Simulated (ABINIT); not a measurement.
# Li2O (Fm-3m) in ABINIT: notebook, part 2 of 2

ABINIT 10.8.3 (patched build).

## (3) Equation of state, PBE

Contents of run.abi:

```
# Datasets: one volume each
ndtset 7
getwfk -1
scalecart1 3*0.9795861087
scalecart2 3*0.9864848297
scalecart3 3*0.9932883884
scalecart4 3*1.0000000000
scalecart5 3*1.0066227096
scalecart6 3*1.0131594038
scalecart7 3*1.0196128224

# Pseudopotentials
pp_dirpath "./"
pseudos "O.GGA_PBE-JTH.xml, Li.GGA_PBE-JTH.xml"

# Structure
acell 3*1.0
rprim
     0.0000000000     4.3971175137     4.3971175137
     4.3971175137     0.0000000000     4.3971175137
     4.3971175137     4.3971175137     0.0000000000
ntypat 2
znucl 8 3
natom 3
typat 1 2 2
xred
     0.0000000000     0.0000000000     0.0000000000
     0.2500000000     0.2500000000     0.2500000000
     0.7500000000     0.7500000000     0.7500000000

# Plane-wave basis
ecut 925.187132 eV
pawecutdg 56.0

# k points
kptopt 1
ngkpt 10 10 10
nshiftk 1
shiftk 0.0 0.0 0.0

# Exchange and correlation
ixc 11

# Bands and occupations
nband 10
occopt 3
tsmear 0.05 eV

# SCF cycle
nstep 100
tolvrs 1.0e-9

# Output
iomode 3
prtwf 1
prtden 0
prteig 0
prtebands 0
enunit 1
```

Potentials or basis: JTH PAW PBE v2.0.

The run is started by

```console
$ abinit run.abi > log 2>&1
```

run.abo:

```text
.Version 10.8.3 of ABINIT
 DATASET    1 : space group Fm -3 m (#225); Bravais cF (face-center cubic)
================================================================================
 Values of the parameters that define the memory need for DATASET  1.
     intxc =       0    ionmov =       0      iscf =      17    lmnmax =       9
     lnmax =       5     mgfft =      32  mpssoang =       2    mqgrid =    3001
     natom =       3  nloc_mem =       2    nspden =       1   nspinor =       1
    nsppol =       1      nsym =      48    n1xccc =       1    ntypat =       2
    occopt =       3   xclevel =       2
       mpw =        1528          nfft =       32768          nkpt =          47
 PAW method is used; the additional fine FFT grid is defined by:
   mgfftf=        45    nfftf =     91125
================================================================================
================================================================================
[... 71 lines left out ...]
 DATASET    7 : space group Fm -3 m (#225); Bravais cF (face-center cubic)
================================================================================
 Values of the parameters that define the memory need for DATASET  7.
     intxc =       0    ionmov =       0      iscf =      17    lmnmax =       9
     lnmax =       5     mgfft =      36  mpssoang =       2    mqgrid =    3001
     natom =       3  nloc_mem =       2    nspden =       1   nspinor =       1
    nsppol =       1      nsym =      48    n1xccc =       1    ntypat =       2
    occopt =       3   xclevel =       2
       mpw =        1735          nfft =       46656          nkpt =          47
 PAW method is used; the additional fine FFT grid is defined by:
   mgfftf=        45    nfftf =     91125
================================================================================
================================================================================

--------------------------------------------------------------------------------
------------- Echo of variables that govern the present computation ------------
--------------------------------------------------------------------------------
 -outvars: echo values of preprocessed input variables --------
            acell      1.0000000000E+00  1.0000000000E+00  1.0000000000E+00 Bohr
              amu      1.59994000E+01  6.94100000E+00
             ecut      3.40000000E+01 Hartree
           enunit           1
           getwfk          -1
              ixc          11
           jdtset        1    2    3    4    5    6    7
         kptrlatt       10    0    0      0   10    0      0    0   10
          kptrlen1     6.09152019E+01
          kptrlen2     6.13441963E+01
          kptrlen3     6.17672731E+01
          kptrlen4     6.21846322E+01
          kptrlen5     6.25964630E+01
          kptrlen6     6.30029449E+01
          kptrlen7     6.34042484E+01
            natom           3
            nband          10
           ndtset           7
            ngfft1         32      32      32
            ngfft2         36      36      36
            ngfft3         36      36      36
            ngfft4         36      36      36
            ngfft5         36      36      36
            ngfft6         36      36      36
            ngfft7         36      36      36
          ngfftdg          45      45      45
             nkpt          47
            nstep         100
             nsym          48
           ntypat           2
           occopt           3
        pawecutdg      5.60000000E+01 Hartree
         pawxcdev           0
           prtden           0
[... 42 lines left out ...]
                       3.5133966918E+00  3.5133966918E+00  3.5133966918E+00
           xangst6     0.0000000000E+00  0.0000000000E+00  0.0000000000E+00
                       1.1787371984E+00  1.1787371984E+00  1.1787371984E+00
[... 10 lines left out ...]
            xcart3     0.0000000000E+00  0.0000000000E+00  0.0000000000E+00
                       2.1838028844E+00  2.1838028844E+00  2.1838028844E+00
                       6.5514086532E+00  6.5514086532E+00  6.5514086532E+00
            xcart4     0.0000000000E+00  0.0000000000E+00  0.0000000000E+00
                       2.1985587568E+00  2.1985587568E+00  2.1985587568E+00
                       6.5956762705E+00  6.5956762705E+00  6.5956762705E+00
            xcart5     0.0000000000E+00  0.0000000000E+00  0.0000000000E+00
                       2.2131191730E+00  2.2131191730E+00  2.2131191730E+00
                       6.6393575191E+00  6.6393575191E+00  6.6393575191E+00
            xcart6     0.0000000000E+00  0.0000000000E+00  0.0000000000E+00
                       2.2274904793E+00  2.2274904793E+00  2.2274904793E+00
                       6.6824714379E+00  6.6824714379E+00  6.6824714379E+00
            xcart7     0.0000000000E+00  0.0000000000E+00  0.0000000000E+00
                       2.2416786993E+00  2.2416786993E+00  2.2416786993E+00
                       6.7250360979E+00  6.7250360979E+00  6.7250360979E+00
             xred      0.0000000000E+00  0.0000000000E+00  0.0000000000E+00
                       2.5000000000E-01  2.5000000000E-01  2.5000000000E-01
                       7.5000000000E-01  7.5000000000E-01  7.5000000000E-01
            znucl        8.00000    3.00000

================================================================================

 chkinp: Checking input parameters for consistency, jdtset=   1.

 chkinp: Checking input parameters for consistency, jdtset=   2.
[... 40 lines left out ...]
 getcut: wavevector=  0.0000  0.0000  0.0000  ngfft=  45  45  45
         ecut(hartree)=     56.000   => boxcut(ratio)=   2.14421

--- Pseudopotential description ------------------------------------------------
- pspini: atom type   1  psp file is ./O.GGA_PBE-JTH.xml
 Pseudopotential format is: paw10
 basis_size (lnmax)=  4 (lmn_size=  8), orbitals=   0   0   1   1
 Spheres core radius: rc_sph= 1.41465230
 Shapefunction is SIN type: shapef(r)=[sin(pi*r/rshp)/(pi*r/rshp)]**2
 Radius for shape functions =  1.20231231
 Compensation charge density is not taken into account in XC energy/potential

- pspini: atom type   2  psp file is ./Li.GGA_PBE-JTH.xml
 Pseudopotential format is: paw10
 basis_size (lnmax)=  5 (lmn_size=  9), orbitals=   0   0   0   1   1
 Spheres core radius: rc_sph= 1.60264751
 Shapefunction is BESSEL type: shapef(r,l)=aa(1,l)*jl(q(1,l)*r)+aa(2,l)*jl(q(2,l)*r)
 Radius for shape functions =  1.30023672
 Compensation charge density is not taken into account in XC energy/potential

   1.92457742E+02                                ecore*ucvol(ha*bohr**3)
--------------------------------------------------------------------------------

[... 1295 lines left out ...]
-Cartesian components of stress tensor (GPa)         [Pressure= -5.0128E+00 GPa]
- sigma(1 1)=  5.01278581E+00  sigma(3 2)=  0.00000000E+00
- sigma(2 2)=  5.01278581E+00  sigma(3 1)=  0.00000000E+00
- sigma(3 3)=  5.01278581E+00  sigma(2 1)=  0.00000000E+00

== END DATASET(S) ==============================================================
================================================================================

 -outvars: echo values of variables after computation  --------
            acell      1.0000000000E+00  1.0000000000E+00  1.0000000000E+00 Bohr
           etotal1    -3.1318837155E+01
           etotal2    -3.1319218800E+01
           etotal3    -3.1319389688E+01
           etotal4    -3.1319368921E+01
           etotal5    -3.1319174759E+01
           etotal6    -3.1318822985E+01
           etotal7    -3.1318328658E+01
            fcart1    -0.0000000000E+00 -0.0000000000E+00 -0.0000000000E+00
                      -0.0000000000E+00 -0.0000000000E+00 -0.0000000000E+00
                      -0.0000000000E+00 -0.0000000000E+00 -0.0000000000E+00
            fcart2    -0.0000000000E+00 -0.0000000000E+00 -0.0000000000E+00
                      -0.0000000000E+00 -0.0000000000E+00 -0.0000000000E+00
                      -0.0000000000E+00 -0.0000000000E+00 -0.0000000000E+00
            fcart3    -0.0000000000E+00 -0.0000000000E+00 -0.0000000000E+00
                      -0.0000000000E+00 -0.0000000000E+00 -0.0000000000E+00
                      -0.0000000000E+00 -0.0000000000E+00 -0.0000000000E+00
            fcart4    -0.0000000000E+00 -0.0000000000E+00 -0.0000000000E+00
[... 52 lines left out ...]
           xangst3     0.0000000000E+00  0.0000000000E+00  0.0000000000E+00
                       1.1556187187E+00  1.1556187187E+00  1.1556187187E+00
                       3.4668561562E+00  3.4668561562E+00  3.4668561562E+00
           xangst4     0.0000000000E+00  0.0000000000E+00  0.0000000000E+00
                       1.1634271902E+00  1.1634271902E+00  1.1634271902E+00
                       3.4902815705E+00  3.4902815705E+00  3.4902815705E+00
           xangst5     0.0000000000E+00  0.0000000000E+00  0.0000000000E+00
                       1.1711322306E+00  1.1711322306E+00  1.1711322306E+00
                       3.5133966918E+00  3.5133966918E+00  3.5133966918E+00
           xangst6     0.0000000000E+00  0.0000000000E+00  0.0000000000E+00
                       1.1787371984E+00  1.1787371984E+00  1.1787371984E+00
                       3.5362115951E+00  3.5362115951E+00  3.5362115951E+00
           xangst7     0.0000000000E+00  0.0000000000E+00  0.0000000000E+00
                       1.1862452810E+00  1.1862452810E+00  1.1862452810E+00
                       3.5587358431E+00  3.5587358431E+00  3.5587358431E+00
             xred      0.0000000000E+00  0.0000000000E+00  0.0000000000E+00
                       2.5000000000E-01  2.5000000000E-01  2.5000000000E-01
                       7.5000000000E-01  7.5000000000E-01  7.5000000000E-01
 Calculation completed.
```

What came out:

```
Equilibrium volume                      : 8.30 Å³/atom
Bulk modulus                            : 79 GPa
Pressure derivative of the bulk modulus : 3.8
```

Energy against volume, from the lowest point:
| volume (Å³/atom) | energy (meV/atom) |
| --- | --- |
| 7.895 | 5.01 |
| 8.063 | 1.55 |
| 8.231 | 0.00 |
| 8.399 | 0.19 |
| 8.567 | 1.95 |
| 8.735 | 5.14 |
| 8.903 | 9.62 |

Caveat: pressures at fixed basis lie under the slope of the energies.

## (4) Band structure, LDA

Contents of run.abi:

```
# Datasets: ground state, then fixed potential
ndtset 2

# Pseudopotentials
pp_dirpath "./"
pseudos "O.upf, Li.upf"

# Structure
acell 6.2184632232 6.2184632232 6.2184632232
rprim
     0.0000000000     0.7071067812     0.7071067812
     0.7071067812     0.0000000000     0.7071067812
     0.7071067812     0.7071067812     0.0000000000
ntypat 2
znucl 8 3
natom 3
typat 1 2 2
xred
     0.0000000000     0.0000000000     0.0000000000
     0.2500000000     0.2500000000     0.2500000000
     0.7500000000     0.7500000000     0.7500000000

# Plane-wave basis
ecut 48.0

# Exchange and correlation
ixc 7

# Bands and occupations
occopt 3
tsmear 0.05 eV

# SCF cycle
nstep 100

# Output
iomode 3
prtwf 0
prteig 0
prtebands 0
prtden1 1
prtvha1 1
prtvclmb1 1
prtpot1 1
prtelf1 1

# Dataset 1
kptopt1 1
ngkpt1 10 10 10
nshiftk1 1
shiftk1 0.0 0.0 0.0
nband1 10
tolvrs1 1.0e-10

# Dataset 2: bands along G-X-W-K-G-L-U-W-L-K
iscf2 -2
getden2 1
nband2 16
nbdbuf2 4
tolwfr2 1.0e-11
kptopt2 -9
ndivsm2 5
prteig2 1
prtvol2 -3
kptbounds2
     0.0000000000     0.0000000000     0.0000000000
     0.5000000000     0.0000000000     0.5000000000
     0.5000000000     0.2500000000     0.7500000000
     0.3750000000     0.3750000000     0.7500000000
     0.0000000000     0.0000000000     0.0000000000
     0.5000000000     0.5000000000     0.5000000000
     0.6250000000     0.2500000000     0.6250000000
     0.5000000000     0.2500000000     0.7500000000
     0.5000000000     0.5000000000     0.5000000000
     0.3750000000     0.3750000000     0.7500000000
```

Potentials or basis: PseudoDojo NC SR LDA v0.4 stringent.

The run is started by

```console
$ abinit run.abi > log 2>&1
```

The run converged. Its results:

```
Free energy                                           : -845.9579 eV
Pressure                                              : -8.2 GPa
Band gap on the k mesh                                : 4.78 eV, indirect (least direct gap 5.09 eV)
Band gap along the path                               : 4.78 eV, indirect (least direct gap 5.09 eV)
Valence electrons inside the program's atomic spheres : O 6.16; Li 2.43
```

Levels at the corners of the path, in eV from the valence-band top:
| point | band 3 | band 4 | band 5 | band 6 | band 7 | band 8 | band 9 | band 10 |
| --- | --- | --- | --- | --- | --- | --- | --- | --- |
| Γ | -15.03 | 0.00 | 0.00 | 0.00 | 5.09 | 11.50 | 11.50 | 11.50 |
| X | -14.78 | -1.57 | -1.38 | -1.38 | 4.78 | 13.05 | 13.05 | 14.26 |
| W | -14.77 | -1.82 | -1.47 | -1.47 | 6.96 | 10.04 | 13.64 | 13.64 |
| K | -14.77 | -2.01 | -1.49 | -1.09 | 6.34 | 11.20 | 12.85 | 13.87 |
| Γ | -15.03 | 0.00 | 0.00 | 0.00 | 5.09 | 11.50 | 11.50 | 11.50 |
| L | -14.82 | -2.74 | -0.45 | -0.45 | 8.94 | 9.47 | 11.68 | 11.68 |
| U | -14.77 | -2.01 | -1.49 | -1.09 | 6.34 | 11.20 | 12.85 | 13.87 |
| W | -14.77 | -1.82 | -1.47 | -1.47 | 6.96 | 10.04 | 13.64 | 13.64 |
| L | -14.82 | -2.74 | -0.45 | -0.45 | 8.94 | 9.47 | 11.68 | 11.68 |
| K | -14.77 | -2.01 | -1.49 | -1.09 | 6.34 | 11.20 | 12.85 | 13.87 |

As with any semilocal functional, this LDA gap is likely too small.

## (5) Band structure, rPW86PBE

Contents of run.abi:

```
ndtset 2

pp_dirpath "./"
pseudos "O.GGA_PBE-JTH.xml, Li.GGA_PBE-JTH.xml"

acell 3*1.0
rprim
     0.0000000000     4.3971175137     4.3971175137
     4.3971175137     0.0000000000     4.3971175137
     4.3971175137     4.3971175137     0.0000000000
ntypat 2
znucl 8 3
natom 3
typat 1 2 2
xred
     0.0000000000     0.0000000000     0.0000000000
     0.2500000000     0.2500000000     0.2500000000
     0.7500000000     0.7500000000     0.7500000000

ecut 625.861884 eV
pawecutdg 45.0

ixc -144130

occopt 3
tsmear 0.05 eV

nstep 100

iomode 3
prtwf 0
prteig 0
prtebands 0
enunit 1
prtden1 1

kptopt1 1
ngkpt1 10 10 10
nshiftk1 1
shiftk1 0.0 0.0 0.0
nband1 10
tolvrs1 1.0e-9

iscf2 -2
getden2 1
nband2 16
nbdbuf2 4
tolwfr2 1.0e-11
kptopt2 -9
ndivsm2 8
prteig2 1
kptbounds2
     0.0000000000     0.0000000000     0.0000000000
     0.5000000000     0.0000000000     0.5000000000
     0.5000000000     0.2500000000     0.7500000000
     0.3750000000     0.3750000000     0.7500000000
     0.0000000000     0.0000000000     0.0000000000
     0.5000000000     0.5000000000     0.5000000000
     0.6250000000     0.2500000000     0.6250000000
     0.5000000000     0.2500000000     0.7500000000
     0.5000000000     0.5000000000     0.5000000000
     0.3750000000     0.3750000000     0.7500000000
```

Potentials or basis: JTH PAW PBE v2.0.

The run is started by

```console
$ abinit run.abi > log 2>&1
```

The run converged. Its results:

| Item | Value |
| --- | --- |
| Free energy | -857.1386 eV |
| Pressure | -0.9 GPa |
| Band gap on the k mesh | 5.07 eV, indirect (least direct gap 5.20 eV) |
| Band gap along the path | 5.07 eV, indirect (least direct gap 5.20 eV) |
| Valence electrons inside the program's atomic spheres | O 4.54; Li 2.13 |

Levels at the corners of the path, in eV from the valence-band top:
| point | band 4 | band 5 | band 6 | band 7 | band 8 | band 9 |
| --- | --- | --- | --- | --- | --- | --- |
| Γ | 0.00 | 0.00 | 0.00 | 5.20 | 11.74 | 11.74 |
| X | -1.58 | -1.35 | -1.35 | 5.07 | 13.30 | 13.30 |
| W | -1.76 | -1.46 | -1.46 | 7.24 | 10.22 | 13.84 |
| K | -1.96 | -1.49 | -1.06 | 6.61 | 11.38 | 13.10 |
| Γ | 0.00 | 0.00 | 0.00 | 5.20 | 11.74 | 11.74 |
| L | -2.70 | -0.44 | -0.44 | 9.20 | 9.56 | 11.94 |
| U | -1.96 | -1.49 | -1.06 | 6.61 | 11.38 | 13.10 |
| W | -1.76 | -1.46 | -1.46 | 7.24 | 10.22 | 13.84 |
| L | -2.70 | -0.44 | -0.44 | 9.20 | 9.56 | 11.94 |
| K | -1.96 | -1.49 | -1.06 | 6.61 | 11.38 | 13.10 |

Caveat: the PAW data sets were made with another functional, which shifts forces and pressure a little.

## (6) Band structure, PBE

run.abi: that of step 5 with these lines changed.

```diff
@@ -5,7 +5,7 @@
 
-acell 3*1.0
+acell 6.2184632232 6.2184632232 6.2184632232
 rprim
-     0.0000000000     4.3971175137     4.3971175137
-     4.3971175137     0.0000000000     4.3971175137
-     4.3971175137     4.3971175137     0.0000000000
+     0.0000000000     0.7071067812     0.7071067812
+     0.7071067812     0.0000000000     0.7071067812
+     0.7071067812     0.7071067812     0.0000000000
 ntypat 2
@@ -19,6 +19,6 @@
 
-ecut 625.861884 eV
+ecut 23.0
 pawecutdg 45.0
 
-ixc -144130
+ixc 11
```

Potentials or basis: JTH PAW PBE v2.0.

The run is started by

```console
$ abinit run.abi > log 2>&1
```

It converged, with:

```yaml
Free_energy: -852.1979 eV
Pressure: -1.7 GPa
Band_gap_on_the_k_mesh: 4.93 eV, indirect (least direct gap 5.08 eV)
Band_gap_along_the_path: 4.93 eV, indirect (least direct gap 5.08 eV)
Valence_electrons_inside_the_program's_atomic_spheres: O 4.53; Li 2.13
```

Levels at the corners of the path, in eV from the valence-band top:
```csv
point,band 3,band 4,band 5,band 6,band 7,band 8,band 9,band 10
Γ,-15.42,0.00,0.00,0.00,5.08,11.78,11.78,11.78
X,-15.16,-1.59,-1.35,-1.35,4.93,13.32,13.32,14.43
W,-15.15,-1.78,-1.47,-1.47,7.10,10.24,13.85,13.85
K,-15.15,-1.98,-1.50,-1.06,6.48,11.38,13.11,14.05
Γ,-15.42,0.00,0.00,0.00,5.08,11.78,11.78,11.78
L,-15.21,-2.73,-0.44,-0.44,9.07,9.56,11.94,11.94
U,-15.15,-1.98,-1.50,-1.06,6.48,11.38,13.11,14.05
W,-15.15,-1.78,-1.47,-1.47,7.10,10.24,13.85,13.85
L,-15.21,-2.73,-0.44,-0.44,9.07,9.56,11.94,11.94
K,-15.15,-1.98,-1.50,-1.06,6.48,11.38,13.11,14.05
```

A hybrid or GW would open this gap; PBE tends to underestimate it.

## (7) Overview

| task | level | potentials or basis | cutoff (eV) | fine-grid cutoff | gap on the mesh (eV) | pressure (GPa) |
| --- | --- | --- | --- | --- | --- | --- |
| band structure | HCTH407 | JTH PAW PBE v2.0 | 626 | 1224.51 eV | 5.62 | 1.8 |
| equation of state | PBE | JTH PAW PBE v2.0 | 925 | 1523.84 eV | - | - |
| band structure | LDA | PseudoDojo NC SR LDA v0.4 stringent | 1306 | - | 4.78 | -8.2 |
| band structure | rPW86PBE | JTH PAW PBE v2.0 | 626 | 1224.51 eV | 5.07 | -0.9 |
| band structure | PBE | JTH PAW PBE v2.0 | 626 | 1224.51 eV | 4.93 | -1.7 |

Alike in all rows: no spin polarisation; cell as given; k mesh 10 × 10 × 10; smearing fermi-dirac 0.05 eV.

Caveats: the PAW data sets were made with another functional, which shifts forces and pressure a little (some runs); pressures at fixed basis lie under the slope of the energies (some runs).

Absolute energies hang on the potentials; compare differences alone.
